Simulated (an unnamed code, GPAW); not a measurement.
## A script for Cd$_{2}$TeSe (GLLB-SC)

These are simulated results from GPAW 26.7.0, not measurements. The cell began as a database structure and was relaxed with r2SCAN in plane waves (unnamed code). It may be hypothetical. All runs are without spin polarisation.

Space group R3m (No. 160), trigonal; a = 4.491 Å, c = 21.990 Å in the conventional setting, 32.00 Å³ an atom. Around Cd lie 1 Se at 2.65 Å and 3 Te at 2.80 Å; around Cd lie 3 Se at 2.71 Å and 1 Te at 2.84 Å; around Te lie 4 Cd at 2.80–2.84 Å; around Se lie 4 Cd at 2.65–2.71 Å.

GLLB-SC is a model potential. Its fundamental gap is the Kohn-Sham gap plus a derivative discontinuity, which the script evaluates at the band edges among the listed k points. Its total energy isn't variational and serves nothing here.

run.py reads:

```python
import json
from ase import Atoms
from gpaw import GPAW, PW, FermiDirac

atoms = Atoms(['Cd', 'Cd', 'Te', 'Se'],
              cell=[[2.245338, 1.296346, 7.330114], [-2.245338, 1.296346, 7.330114], [-0.0, -2.592693, 7.330114]],
              scaled_positions=[[0.005263, 0.005263, 0.005263], [0.494871, 0.494871, 0.494871], [0.623943, 0.623943, 0.623943], [0.125924, 0.125924, 0.125924]],
              pbc=True)
calc = GPAW(mode=PW(400), xc='GLLBSC', kpts={'size': (4, 4, 4), 'gamma': True},
            occupations=FermiDirac(0.02), maxiter=100, legacy_gpaw=True, txt='gpaw.txt')
atoms.calc = calc
res = {'energy': atoms.get_potential_energy(force_consistent=True)}
res['electrons'] = calc.get_number_of_electrons()
res['k'] = calc.get_ibz_k_points().tolist()
res['levels'] = [calc.get_eigenvalues(kpt=i).tolist() for i in range(len(res['k']))]
points = [[0.0, 0.0, 0.0], [-0.5, -0.5, -0.5], [-0.5, -0.187518, -0.812482], [-0.187518, 0.187518, -0.5], [0.0, 0.0, -0.5], [0.0, 0.343759, -0.343759], [-0.343759, 0.0, -0.656241], [-0.5, 0.0, -0.5]]
bands = calc.fixed_density(kpts=points, symmetry='off', nbands=round(res['electrons']) // 2 + 6, convergence={'bands': -2}, txt='bands.txt')
res['points'] = [bands.get_eigenvalues(kpt=i).tolist() for i in range(len(points))]
homo, lumo = bands.get_homo_lumo()
potential = calc.hamiltonian.xc.response.calculate_discontinuity_potential(homo, lumo)
res['discontinuity'] = bands.hamiltonian.xc.response.calculate_discontinuity(potential)
json.dump(res, open('results.json', 'w'))
print('free energy (eV):', round(res['energy'], 5))
```

Command: `python run.py`.

The log gpaw.txt, trimmed of paths, versions and times, then the last line on the terminal. An iter line gives the energy in eV and the logarithms of the changes of orbitals (plane waves alone) and density (c: converged):

```
___ ___ ___ _ _ _
 |   |   |_  | | | |

 | | | | | . | | | |

 |__ |  _|___|_____|  26.7.0
 |___|_|

Input parameters:
  kpts: {gamma: True,
         size: (4, 4, 4)}
  maxiter: 100
  mode: {ecut: 400.0,
         name: pw}
  occupations: {fixmagmom: False,
                name: fermi-dirac,
                width: 0.02}
  xc: GLLBSC

System changes: positions, numbers, cell, pbc, initial_charges, initial_magmoms

Initialize ...

species:
  Cd:
    name:    Cadmium
    Z:       48.0
    valence: 12
    core:    36
    charge:  0.0  # [|e|]
    compensation charges:
      type: gauss
      rc: 0.38  # [Å]
      lmax: 2
    cutoffs:
      filter: 2.12  # [Å]
      core: 2.62  # [Å]
    projectors
    | kind |    occ | energy [eV] | rcut [Å] |

    |------|--------|-------------|----------|

    |   5s |  2.000 |      -8.047 |    1.191 |

    |   5p |  0.000 |      -3.235 |    1.228 |

    |   4d | 10.000 |     -14.478 |    1.164 |

    |    s |        |      19.165 |    1.191 |

    |    p |        |      23.976 |    1.228 |

    |    d |        |      12.733 |    1.164 |

    Using partial waves for Cd as LCAO basis

  Te:
    name:    Tellurium
    Z:       52.0
    valence: 6
    core:    46
    charge:  0.0  # [|e|]
    compensation charges:
      type: gauss
      rc: 0.36  # [Å]
      lmax: 2
    cutoffs:
      filter: 2.09  # [Å]
      core: 3.17  # [Å]
    projectors
    | kind |    occ | energy [eV] | rcut [Å] |

    |------|--------|-------------|----------|

    |   5s |  2.000 |     -17.259 |    1.180 |

    |   5p |  4.000 |      -8.515 |    1.196 |

    |    s |        |       9.952 |    1.180 |

    |    p |        |      18.697 |    1.196 |

    |    d |        |       0.000 |    1.238 |

    Using partial waves for Te as LCAO basis

  Se:
    name:    Selenium
    Z:       34.0
    valence: 6
    core:    28
    charge:  0.0  # [|e|]
    compensation charges:
      type: gauss
      rc: 0.27  # [Å]
      lmax: 2
    cutoffs:
      filter: 1.77  # [Å]
      core: 2.61  # [Å]
    projectors
    | kind |    occ | energy [eV] | rcut [Å] |

    |------|--------|-------------|----------|

    |   4s |  2.000 |     -19.929 |    0.847 |

    |   4p |  4.000 |      -9.440 |    1.005 |

    |    s |        |       7.282 |    0.847 |

    |    p |        |      17.771 |    1.005 |

    |    d |        |       0.000 |    0.847 |

    Using partial waves for Se as LCAO basis

Reference energy: -554973.523099  # eV

Spin-paired calculation

Convergence criteria:
 Maximum [total energy] change in last 3 cyles: 0.0005 eV / valence electron
 Maximum integral of absolute [dens]ity change: 0.0001 electrons / valence electron
 Maximum integral of absolute [eigenst]ate change: 4e-08 eV^2 / valence electron
 Maximum number of scf [iter]ations: 100
 (Square brackets indicate name in SCF output, whereas a 'c' in
 the SCF output indicates the quantity has converged.)

Symmetries present (total): 2

  ( 1  0  0)  ( 0  1  0)
  ( 0  1  0)  ( 1  0  0)
  ( 0  0  1)  ( 0  0  1)

64 k-points: 4 x 4 x 4 Monkhorst-Pack grid + [1/8,1/8,1/8]
24 k-points in the irreducible part of the Brillouin zone
       k-points in crystal coordinates                weights
   0:     0.00000000    0.00000000    0.00000000          1/64
   1:     0.00000000    0.00000000    0.25000000          2/64
   2:     0.00000000    0.00000000    0.50000000          1/64
   3:     0.25000000   -0.25000000    0.00000000          2/64
   4:     0.25000000   -0.25000000    0.25000000          4/64
   5:     0.25000000   -0.25000000    0.50000000          2/64
   6:     0.25000000    0.00000000   -0.25000000          4/64
   7:     0.25000000    0.00000000    0.00000000          4/64
   8:     0.25000000    0.00000000    0.25000000          4/64
   9:     0.25000000    0.00000000    0.50000000          4/64
          ...
  23:     0.50000000    0.50000000    0.50000000          1/64

Wave functions: Plane wave expansion
  Cutoff energy: 400.000 eV
  Number of coefficients (min, max): 2313, 2381
  Pulay-stress correction: 0.000000 eV/Ang^3 (de/decut=0.000000)
  Using FFTW library
  ScaLapack parameters: grid=1x1, blocksize=None
  Wavefunction extrapolation:
    Improved wavefunction reuse through dual PAW basis

Occupation numbers: Fermi-Dirac:
  width: 0.0200  # eV

Eigensolver
   Davidson(niter=2)

Densities:
  Coarse grid: 36*36*36 grid
  Fine grid: 72*72*72 grid
  Total Charge: 0.000000

Density mixing:
  Method: separate
  Backend: msr1
  Linear mixing parameter: 0.05
  old densities: 10
  Width of damping distribution: 1.1
  Damping of long wavelength oscillations: 20

Hamiltonian:
  XC and Coulomb potentials evaluated on a 72*72*72 grid
  Using the GLLBSC Exchange-Correlation functional
  External potential:
    NoExternalPotential

XC parameters: GLLBSC functional being used consists of
  -----------------------------------------------------------------------
  | Weight | Module     | Description                                   |

  -----------------------------------------------------------------------
  |  1.000 | SCREENING  | GGA_X_PBE_SOL with 2 nearest neighbor stencil |

  |  1.000 | RESPONSE   | eps=0.0500 eV                                 |

  |  1.000 | XC         | GGA_C_PBE_SOL with 2 nearest neighbor stencil |

  -----------------------------------------------------------------------

Total number of cores used: 1

Number of atoms: 4
Number of atomic orbitals: 26
Number of bands in calculation: 26
Number of valence electrons: 36
Bands to converge: occupied

... initialized

Initializing position-dependent things.

Density initialized from atomic densities
Creating initial wave functions:
  26 bands from LCAO basis set
Positions:
   0 Cd    -0.000000   -0.000000    0.115735    ( 0.0000,  0.0000,  0.0000)
   1 Cd    -0.000000   -0.000000   10.882383    ( 0.0000,  0.0000,  0.0000)
   2 Te    -0.000000   -0.000001   13.720720    ( 0.0000,  0.0000,  0.0000)
   3 Se     0.000000   -0.000000    2.769112    ( 0.0000,  0.0000,  0.0000)

Unit cell:
           periodic     x           y           z      points  spacing
  1. axis:    yes    2.245338    1.296346    7.330114    36     0.1064
  2. axis:    yes   -2.245338    1.296346    7.330114    36     0.1064
  3. axis:    yes   -0.000000   -2.592693    7.330114    36     0.1064

  Lengths:   7.775129   7.775129   7.775129
  Angles:   33.570417  33.570417  33.570420

Effective grid spacing dv^(1/3) = 0.1400

iter:   1   -12.176099
iter:   2   -12.303502   -0.78  -1.22
iter:   3   -11.507643   -1.76  -1.11
iter:   4   -11.392118   -1.81  -1.47
iter:   5   -11.411867   -2.49  -1.40
iter:   6   -11.434498   -3.16  -1.76
iter:   7   -11.463756   -3.38  -1.79
iter:   8   -11.529211   -3.17  -1.83
iter:   9   -11.543854   -3.75  -2.19
iter:  10   -11.542746c  -4.27  -2.42
iter:  11   -11.557583c  -4.54  -2.53
iter:  12   -11.565755   -4.57  -2.85
iter:  13   -11.565024c  -5.69  -3.85
iter:  14   -11.563886c  -6.16  -3.89
iter:  15   -11.562885c  -6.82  -4.54c
iter:  16   -11.563008c  -7.43c -4.55c

Converged after 16 iterations.

Energy contributions relative to reference atoms: (reference = -554973.523099)

Kinetic:       +113.889817
Potential:     -104.143568
External:        +0.000000
XC:             -21.192058
Entropy (-ST):   -0.000000
Local:           -0.117199
SIC:             +0.000000
--------------------------
Free energy:    -11.563008
Extrapolated:   -11.563008

GLLBSC response reference energy: 2.54433 eV (from HOMO)

Showing only first 2 kpts
 Kpt  Band  Eigenvalues  Occupancy
  0    16      2.54397    2.00000
  0    17      2.54397    2.00000
  0    18      3.07508    0.00000
  0    19      4.86792    0.00000

  1    16      1.72608    2.00000
  1    17      1.94415    2.00000
  1    18      4.90537    0.00000
  1    19      6.02554    0.00000

Fermi level: 2.81701

Gap: 0.531 eV
Transition (v -> c):
  (s=0, k=0, n=17, [0.00, 0.00, 0.00]) -> (s=0, k=0, n=18, [0.00, 0.00, 0.00])
No difference between direct/indirect transitions

free energy (eV): -11.56301
```

The gap in the log is over the mesh alone; results.json adds the listed points. GLLB-SC gives a gap of 0.76 eV (0.531 eV Kohn-Sham over the listed points plus 0.230 eV discontinuity). On the same cell, plane-wave PBE (unnamed code, 6×6×6 k points and the special points) gives a gap of 0.20 eV and r2SCAN a gap of 0.64 eV; on shared hosts these took about 35 and 72 core-seconds on the 4-atom cell. Spin-orbit coupling, left out in all these runs, can cut or reorder the gap by tenths of an eV, up to about 1 eV with Pb or Bi.

No spin-orbit coupling is included; it can move band edges with weight on the heavy atoms by tenths of an eV.
